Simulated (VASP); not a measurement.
# CuO (Tenorite) (C2/c) in VASP: settings compared

Aim: see how the results for CuO (Tenorite) move with the level of theory and the settings. Levels: PBEsol+D3(BJ), PBE+D3(BJ). Tasks: equation of state.

Everything below comes from runs of VASP 6.6.1. Logs are shortened: lines on timing, memory, paths and dates and some standing lists are left out, and cuts for length are marked.

## (1) Starting point

Symmetry: C2/c, No. 15, monoclinic system. The conventional cell has a = 4.684 Å, b = 3.423 Å, c = 5.129 Å, α = 90.00°, β = 99.54°, γ = 90.00°. Around Cu (site symmetry -1) lie 4 O at 1.95 to 1.96 Å. O (site symmetry 2) is surrounded by 4 Cu at 1.95 to 1.96 Å.

## (2) Equation of state, PBEsol+D3(BJ)

The input, run.py:

```python
from ase.calculators.vasp import Vasp
from ase.eos import EquationOfState
from ase.io import Trajectory
from ase.spacegroup import crystal
from ase.units import GPa

atoms = crystal(
    ['Cu', 'O'],
    basis=[[0.25, 0.75, 0.5], [0.5, 0.0816, 0.75]],
    spacegroup=15,
    setting=1,
    cellpar=[4.6837, 3.4226, 5.1288, 90.0, 99.54, 90.0],
    primitive_cell=True,
)
calc = Vasp(
    directory='calc',
    xc='pbesol',
    pp='PBE',
    setups='minimal',
    prec='Accurate',
    encut=500,
    ediff=1e-08,
    ismear=0,
    sigma=0.05,
    lreal=False,
    lasph=True,
    nelm=80,
    algo='Normal',
    isif=2,
    lwave=False,
    lcharg=False,
    ivdw=12,
    addgrid=True,
    kpts=[10, 10, 5],
    gamma=True,
)
atoms.calc = calc
cell = atoms.cell.copy()
volumes, energies = [], []
traj = Trajectory('eos.traj', 'w')
for x in [0.94, 0.96, 0.98, 1.0, 1.02, 1.04, 1.06]:
    atoms.set_cell(cell * x ** (1 / 3), scale_atoms=True)
    volumes.append(atoms.get_volume())
    energies.append(atoms.get_potential_energy())
    traj.write(atoms)
    print(f'{x:5.2f} {volumes[-1]:12.5f} {energies[-1]:14.6f}')

v0, e0, B = EquationOfState(volumes, energies, eos='birchmurnaghan').fit()
print(f'V0 = {v0:.4f} A^3, E0 = {e0:.6f} eV, B = {B / GPa:.2f} GPa')
```

Potentials or basis: VASP PAW PBE potentials, release 64 (Cu, O).

Command:

```bash
> python run.py
```

Output:

```text
0.94     38.10752     -22.279959
 0.96     38.91832     -22.300838
 0.98     39.72912     -22.300131
 1.00     40.53991     -22.280188
 1.02     41.35071     -22.243192
 1.04     42.16151     -22.191044
 1.06     42.97231     -22.125385
V0 = 39.2910 A^3, E0 = -22.303042 eV, B = 195.76 GPa
```

OUTCAR:

```text
ENCUT = 500.000000
   EDIFF = 1.00e-08
   GGA = PS
   PREC = Accurate
   ISIF = 2
   ISMEAR = 0
   NELM = 80
   IVDW = 12
   LASPH = .TRUE.
   LREAL = .FALSE.
 IVDW          = 12

 ion  position               nearest neighbor table
   1  0.500  0.000  0.500-   4 1.99   3 1.99   4 2.00   3 2.00
   2  0.000  0.500  0.000-   3 1.99   4 1.99   4 2.00   3 2.00
   3  0.582  0.418  0.250-   1 1.99   2 1.99   2 2.00   1 2.00
   4  0.418  0.582  0.750-   2 1.99   1 1.99   2 2.00   1 2.00

  LATTYP: Found a base centered monoclinic cell.
 ALAT       =     4.7755605764
 B/A-ratio  =     0.7307470589
 C/A-ratio  =     1.0950317057
 COS(beta)  =    -0.1657361228

  Lattice vectors:

 A1 = (   2.3877802882,  -1.7448634230,   0.0000000000)
 A2 = (   2.3877802882,   1.7448634230,   0.0000000000)
 A3 = (  -0.8666988637,   0.0000000000,   5.1570684890)

Analysis of symmetry for initial positions (statically):
=====================================================================
 Subroutine PRICEL returns:
 Original cell was already a primitive cell.

 Routine SETGRP: Setting up the symmetry group for a
 base centered monoclinic supercell.

 Subroutine GETGRP returns: Found  4 space group operations
 (whereof  2 operations were pure point group operations)
 out of a pool of  4 trial point group operations.

The static configuration has the point symmetry S_2 .
 The point group associated with its full space group is C_2h.

Analysis of symmetry for dynamics (positions and initial velocities):
=====================================================================
 Subroutine PRICEL returns:
 Original cell was already a primitive cell.

 Routine SETGRP: Setting up the symmetry group for a
 base centered monoclinic supercell.

 Subroutine GETGRP returns: Found  4 space group operations
 (whereof  2 operations were pure point group operations)
 out of a pool of  4 trial point group operations.

The dynamic configuration has the point symmetry S_2 .
 The point group associated with its full space group is C_2h.

 Subroutine INISYM returns: Found  4 space group operations
 (whereof  2 operations are pure point group operations),
 and found     1 'primitive' translations

----------------------------------------------------------------------------------------

                                     Primitive cell

  volume of cell :      42.9723

  direct lattice vectors                    reciprocal lattice vectors
     2.387780288 -1.744863423  0.000000000     0.209399501 -0.286555379  0.035191759
     2.387780288  1.744863423  0.000000000     0.209399501  0.286555379  0.035191759
    -0.866698864  0.000000000  5.157068489     0.000000000  0.000000000  0.193908613

  length of vectors
     2.957370973  2.957370973  5.229390244     0.356651926  0.356651926  0.193908613

  position of ions in fractional coordinates (direct lattice)
     0.500000000  0.000000000  0.500000000
     0.000000000  0.500000000  0.000000000
     0.581600000  0.418400000  0.250000000
     0.418400000  0.581600000  0.750000000

  ion indices of the primitive-cell ions
   primitive index   ion index
                 1           1
                 2           2
                 3           3
                 4           4

----------------------------------------------------------------------------------------

 KPOINTS: KPOINTS created by Atomic Simulation Env

Automatic generation of k-mesh.
 Grid dimensions read from file:
 generate k-points for:   10   10    5

 Generating k-lattice:

  Cartesian coordinates                     Fractional coordinates (reciprocal lattice)
     0.020939950 -0.028655538  0.003519176     0.100000000  0.000000000  0.000000000
     0.020939950  0.028655538  0.003519176     0.000000000  0.100000000  0.000000000
     0.000000000  0.000000000  0.038781723     0.000000000  0.000000000  0.200000000

  Length of vectors
     0.035665193  0.035665193  0.038781723

  Shift w.r.t. Gamma in fractional coordinates (k-lattice)
     0.000000000  0.000000000  0.000000000

 Subroutine IBZKPT returns following result:
 ===========================================

 Found    141 irreducible k-points:

 Following reciprocal coordinates:
            Coordinates               Weight
  0.000000  0.000000  0.000000      1.000000
  0.100000  0.000000  0.000000      4.000000
  0.200000  0.000000  0.000000      4.000000
  0.300000  0.000000  0.000000      4.000000
  0.400000  0.000000  0.000000      4.000000
  0.500000  0.000000  0.000000      2.000000
[... 16 lines left out ...]
  0.300000  0.300000  0.000000      2.000000
  0.400000  0.300000 -0.000000      4.000000
 [... further k-points ...]
   k-points           NKPTS =    141   k-points in BZ     NKDIM =    141   number of bands    NBANDS=     21
   number of dos      NEDOS =    301   number of ions     NIONS =      4
   total plane-waves  NPLWV =  23040
   dimension x,y,z NGX =    24 NGY =   24 NGZ =   40
[... 28 lines left out ...]
   EFERMI =   0.00;   METHOD = LEGACY
   ISMEAR =     0;   SIGMA  =   0.05  broadening in eV -4-tet -1-fermi 0-gaus
   EFERMI_NEDOS =   21; number of points for ismear=-14 and -15
   IALGO  =     38    algorithm
   IMIX   =      4    mixing-type and parameters
     AMIX     =   0.40;   BMIX     =  1.00
     AMIX_MAG =   1.60;   BMIX_MAG =  1.00
  volume/ion in A,a.u.               =      10.74        72.50
  Fermi-wavevector in a.u.,A,eV,Ry     =   1.514159  2.861346 31.193784  2.292678
  Thomas-Fermi vector in A             =   2.623854
   LORBIT       =      0    0 simple, 1 ext, 2 COOP (PROOUT), +10 PAW based schemes
   GGA     = PS    functional components
   LHFCALC =     F    Hartree Fock is set to
   AEXX    =    0.0000 exact exchange contribution
   IVDW    =    12    specifies the selected vdW correction
   LEPSILON=     F    determine dielectric tensor
   LRPA    =     F    only Hartree local field effects (RPA)
 non-spin polarized calculation
 Gauss-broadening in eV      SIGMA  =   0.05
  energy-cutoff  :      500.00
  volume of cell :       42.97
 maximum number of plane-waves:      1129
 NGX is ok and might be reduce to    24
   NGX = 11   NGY = 11   NGZ = 19

 number of electron      34.0000002 magnetization

 Free energy of the ion-electron system (eV)
  ---------------------------------------------------
  ext. energy  EPLUGINS =         0.00000000
  ---------------------------------------------------
  free energy    TOTEN  =       -21.24217563 eV

  energy without entropy =      -21.23856408  energy(sigma->0) =      -21.24036986

 E-fermi :   4.7632     XC(G=0): -11.8544

 val. band max:        4.7626829137   @ k =   0.5000   0.2000   0.4000
 cond. band min:       4.7644001913   @ k =   0.5000   0.1000   0.2000
 fundamental gap:      0.0017172776
 Fermi energy:         4.7632385986

 k-point     1 :       0.0000    0.0000    0.0000
  band No.  band energies     occupation
      1     -14.5540      2.00000
      2     -13.3522      2.00000
      3      -2.8679      2.00000
      4      -0.3862      2.00000
      5      -0.0004      2.00000
      6       1.7346      2.00000
[... 13 lines left out ...]
     20      10.6307      0.00000
     21      12.5539      0.00000

 k-point     2 :       0.1000    0.0000    0.0000
  band No.  band energies     occupation
      1     -14.4926      2.00000
      2     -13.3315      2.00000
      3      -2.7628      2.00000
      4      -0.4010      2.00000
      5      -0.0270      2.00000
      6       1.0093      2.00000
[... 13 lines left out ...]
     20      11.0560      0.00000
     21      12.3438      0.00000

 k-point     3 :       0.2000    0.0000    0.0000
  band No.  band energies     occupation
      1     -14.3266      2.00000
      2     -13.2772      2.00000
      3      -2.4811      2.00000
      4      -0.4549      2.00000
      5      -0.1656      2.00000
      6       0.0505      2.00000
[... 13 lines left out ...]
     20      11.7274      0.00000
     21      12.0863      0.00000
[... 457 lines left out ...]
 k-point    23 :       0.3000    0.3000    0.0000
  band No.  band energies     occupation
      1     -13.8375      2.00000
      2     -13.1567      2.00000
      3      -1.5916      2.00000
      4      -1.1420      2.00000
      5      -0.1679      2.00000
      6      -0.1220      2.00000
[... 13 lines left out ...]
     20      11.1703      0.00000
     21      13.7491      0.00000

 k-point    24 :       0.4000    0.3000   -0.0000
  band No.  band energies     occupation
      1     -13.6695      2.00000
      2     -13.1114      2.00000
      3      -1.5992      2.00000
      4      -1.3146      2.00000
      5      -0.3383      2.00000
      6      -0.1884      2.00000
[... 13 lines left out ...]
     20      11.0404      0.00000
     21      13.3616      0.00000

 [... further k-points ...]

------------------------ aborting loop because EDIFF is reached ----------------------------------------

 Edisp (eV)   -0.88501

 E8    (eV) :    -0.5377

  FORCE on cell =-STRESS in cart. coord.  units (eV):
  Direction    XX          YY          ZZ          XY          YZ          ZX
  --------------------------------------------------------------------------------------
  -------------------------------------------------------------------------------------
  Total      -4.13048    -2.81019    -4.80722     0.00000     0.00000     0.14751
  in kB    -154.00072  -104.77512  -179.23207     0.00000     0.00000     5.49960
  external pressure =     -146.00 kB  Pullay stress =        0.00 kB

 VOLUME and BASIS-vectors are now :
 -----------------------------------------------------------------------------
  energy-cutoff  :      500.00
  volume of cell :       42.97
      direct lattice vectors                 reciprocal lattice vectors
     2.387780288 -1.744863423  0.000000000     0.209399501 -0.286555379  0.035191759
     2.387780288  1.744863423  0.000000000     0.209399501  0.286555379  0.035191759
    -0.866698864  0.000000000  5.157068489     0.000000000  0.000000000  0.193908613

 POSITION                                       TOTAL-FORCE (eV/Angst)
 -----------------------------------------------------------------------------------
      0.76054     -0.87243      2.57853        -0.000000     -0.000000      0.000000
      1.19389      0.87243      0.00000        -0.000000     -0.000000      0.000000
      2.17111     -0.28476      1.28927        -0.000000      0.484847      0.000000
      1.73776      0.28476      3.86780         0.000000     -0.484847      0.000000
 -----------------------------------------------------------------------------------
    total drift:                                0.000000      0.000000     -0.000000

  FREE ENERGIE OF THE ION-ELECTRON SYSTEM (eV)
  ---------------------------------------------------
  free  energy   TOTEN  =       -22.1271903901 eV

  energy  without entropy=      -22.1235788373  energy(sigma->0) =      -22.12538461
```

INCAR:

```text
ENCUT = 500.000000
SIGMA = 0.050000
EDIFF = 1.00e-08
ALGO = Normal
GGA = PS
PREC = Accurate
ISIF = 2
ISMEAR = 0
NELM = 80
IVDW = 12
ADDGRID = .TRUE.
LASPH = .TRUE.
LCHARG = .FALSE.
LWAVE = .FALSE.
LREAL = .FALSE.
```

It took 26 min on 1 thread of AMD EPYC 7R43 (Zen 3), shared host; peak memory 0.27 GiB.

Results:

```
Equilibrium volume                        : 9.82 Å³/atom
Bulk modulus at fixed shape and positions : 196 GPa
Pressure derivative of the bulk modulus   : 4.7
```

Energy against volume, from the lowest point:
| volume (Å³/atom) | energy (meV/atom) |
| --- | --- |
| 9.527 | 5.22 |
| 9.730 | 0.00 |
| 9.932 | 0.18 |
| 10.135 | 5.16 |
| 10.338 | 14.41 |
| 10.540 | 27.45 |
| 10.743 | 43.86 |

Caveat: the cell was scaled at fixed shape and fractional positions, which overstates the stiffness of a crystal with free parameters, most of all of layers and chains; the PAW data sets were made with another functional, which shifts forces and pressure a little; the run has no spin polarisation.

## (3) Equation of state, PBE+D3(BJ), 10.47 Å³/atom (a relaxed cell with its volume scaled by 0.96)

The input, INCAR:

```
PREC = Accurate
ENCUT = 520
EDIFF = 1E-7
ISMEAR = -1
SIGMA = 0.05
LREAL = False
LASPH = True
NELM = 100
ALGO = Normal
ISIF = 2
LWAVE = False
LCHARG = False
GGA = PE
IVDW = 12
KPAR = 2
```

The input, KPOINTS:

```
Automatic mesh
0
Gamma
  8 8 4
```

The input, POSCAR:

```
CuO                                     
1.0
    2.0795932575     -1.9711791979      0.1599478207
    2.0795932575      1.9711791979      0.1599478207
   -0.3984879305      0.0000000000      5.0758374637
  Cu              O             
     2     2
Direct
     0.5000000000000000    0.0000000000000000    0.5000000000000000
     0.0000000000000000    0.5000000000000000    0.0000000000000000
     0.4997026110320431    0.5002973889679572    0.7500000000000000
     0.5002973889679572    0.4997026110320431    0.2500000000000000
```

Potentials or basis: VASP PAW PBE potentials, release 64 (Cu, O).

Command:

```bash
> cat potpaw_PBE.64/Cu/POTCAR potpaw_PBE.64/O/POTCAR > POTCAR
> mpirun -np 2 vasp_std > vasp.out
```

Wall time 23 s (2 MPI ranks of AMD EPYC 9R45 (Zen 5), shared host); peak memory 0.18 GiB.

Results (log left out):

```yaml
Free_energy: -20.7371 eV
Pressure: 7.6 GPa
Largest_force: 0.006 eV/Å
Band_gap_on_the_k_mesh: none (metal or under the smearing width)
Dispersion_energy_per_atom: -0.274 eV
```

Caveat: the run has no spin polarisation; semilocal functionals often make such compounds metallic where correlation or magnetic order opens a gap, which also shifts bond lengths; pairwise dispersion overbinds metals, which lowers pressure and volume.

## (4) Equation of state, PBE+D3(BJ), 10.68 Å³/atom (a relaxed cell with its volume scaled by 0.98)

INCAR is that of step 3.

KPOINTS is that of step 3.

POSCAR: that of step 3 with these lines changed.

```diff
@@ -2,5 +2,5 @@
 1.0
-    2.0795932575     -1.9711791979      0.1599478207
-    2.0795932575      1.9711791979      0.1599478207
-   -0.3984879305      0.0000000000      5.0758374637
+    2.0939357332     -1.9847739667      0.1610509439
+    2.0939357332      1.9847739667      0.1610509439
+   -0.4012362100      0.0000000000      5.1108443456
   Cu              O
```

Command:

```bash
> cat potpaw_PBE.64/Cu/POTCAR potpaw_PBE.64/O/POTCAR > POTCAR
> mpirun -np 2 vasp_std > vasp.out
```

It took 24 s on 2 MPI ranks of AMD EPYC 9R45 (Zen 5), shared host; peak memory 0.18 GiB.

The run converged. Its results:

- Free energy: -20.7688 eV
- Pressure: 3.7 GPa
- Largest force: 0.004 eV/Å
- Band gap on the k mesh: none (metal or under the smearing width)
- Dispersion energy per atom: -0.269 eV

Caveat: the run has no spin polarisation; semilocal functionals often make such compounds metallic where correlation or magnetic order opens a gap, which also shifts bond lengths; pairwise dispersion overbinds metals, which lowers pressure and volume.

## (5) Equation of state, PBE+D3(BJ), 10.90 Å³/atom

INCAR is that of step 4.

KPOINTS is that of step 4.

POSCAR: that of step 4 with these lines changed.

```diff
@@ -2,5 +2,5 @@
 1.0
-    2.0939357332     -1.9847739667      0.1610509439
-    2.0939357332      1.9847739667      0.1610509439
-   -0.4012362100      0.0000000000      5.1108443456
+    2.1080843768     -1.9981850085      0.1621391590
+    2.1080843768      1.9981850085      0.1621391590
+   -0.4039473477      0.0000000000      5.1453781252
   Cu              O
```

Command:

```bash
> cat potpaw_PBE.64/Cu/POTCAR potpaw_PBE.64/O/POTCAR > POTCAR
> mpirun -np 2 vasp_std > vasp.out
```

It took 25 s on 2 MPI ranks of AMD EPYC 9R45 (Zen 5), shared host; peak memory 0.18 GiB.

It converged, with:

| Item | Value |
| --- | --- |
| Free energy | -20.7806 eV |
| Pressure | 0.2 GPa |
| Largest force | 0.003 eV/Å |
| Band gap on the k mesh | none (metal or under the smearing width) |
| Dispersion energy per atom | -0.263 eV |

Caveat: the run has no spin polarisation; semilocal functionals often make such compounds metallic where correlation or magnetic order opens a gap, which also shifts bond lengths; pairwise dispersion overbinds metals, which lowers pressure and volume.

## (6) Equation of state, PBE+D3(BJ), 11.12 Å³/atom (a relaxed cell with its volume scaled by 1.02)

INCAR is that of step 5.

KPOINTS is that of step 5.

POSCAR: that of step 5 with these lines changed.

```diff
@@ -2,5 +2,5 @@
 1.0
-    2.1080843768     -1.9981850085      0.1621391590
-    2.1080843768      1.9981850085      0.1621391590
-   -0.4039473477      0.0000000000      5.1453781252
+    2.1220456074     -2.0114184074      0.1632129596
+    2.1220456074      2.0114184074      0.1632129596
+   -0.4066225736      0.0000000000      5.1794544701
   Cu              O
```

Potentials or basis: VASP PAW PBE potentials, release 64 (Cu, O).

Command:

```bash
> cat potpaw_PBE.64/Cu/POTCAR potpaw_PBE.64/O/POTCAR > POTCAR
> mpirun -np 2 vasp_std > vasp.out
```

It took 24 s on 2 MPI ranks of AMD EPYC 9R45 (Zen 5), shared host; peak memory 0.19 GiB.

The run converged. Its results:

```yaml
Free_energy: -20.7746 eV
Pressure: -2.8 GPa
Band_gap_on_the_k_mesh: none (metal or under the smearing width)
Dispersion_energy_per_atom: -0.258 eV
```

Caveat: the run has no spin polarisation; semilocal functionals often make such compounds metallic where correlation or magnetic order opens a gap, which also shifts bond lengths; pairwise dispersion overbinds metals, which lowers pressure and volume.

## (7) Equation of state, PBE+D3(BJ), 11.34 Å³/atom (a relaxed cell with its volume scaled by 1.04)

INCAR is that of step 6.

KPOINTS is that of step 6.

POSCAR: that of step 6 with these lines changed.

```diff
@@ -2,5 +2,5 @@
 1.0
-    2.1220456074     -2.0114184074      0.1632129596
-    2.1220456074      2.0114184074      0.1632129596
-   -0.4066225736      0.0000000000      5.1794544701
+    2.1358255104     -2.0244799319      0.1642728137
+    2.1358255104      2.0244799319      0.1642728137
+   -0.4092630539      0.0000000000      5.2130882337
   Cu              O
```

Command:

```bash
> cat potpaw_PBE.64/Cu/POTCAR potpaw_PBE.64/O/POTCAR > POTCAR
> mpirun -np 2 vasp_std > vasp.out
```

Wall time 25 s (2 MPI ranks of AMD EPYC 9R45 (Zen 5), shared host); peak memory 0.19 GiB.

Results (log left out):

```yaml
Free_energy: -20.7527 eV
Pressure: -5.6 GPa
Band_gap_on_the_k_mesh: none (metal or under the smearing width)
Dispersion_energy_per_atom: -0.253 eV
```

Caveat: the run has no spin polarisation; semilocal functionals often make such compounds metallic where correlation or magnetic order opens a gap, which also shifts bond lengths; pairwise dispersion overbinds metals, which lowers pressure and volume.

## (8) Equation of state, PBE+D3(BJ)

This run uses another cell than the first one, of 10.90 Å³/atom, 1.076 times its volume.

Potentials or basis: VASP PAW PBE potentials, release 64 (Cu, O).

This step only gathers the single runs of the series.

Results:

```
Equilibrium volume                        : 10.93 Å³/atom
Bulk modulus at fixed shape and positions : 161 GPa
Pressure derivative of the bulk modulus   : 4.6 (rough: it moves with the points fitted)
```

Energy against volume, from the lowest point:
| volume (Å³/atom) | energy (meV/atom) |
| --- | --- |
| 10.466 | 10.86 |
| 10.684 | 2.95 |
| 10.902 | 0.00 |
| 11.121 | 1.49 |
| 11.339 | 6.96 |

Caveat: the cell was scaled at fixed shape and fractional positions, which overstates the stiffness of a crystal with free parameters, most of all of layers and chains; the run has no spin polarisation.
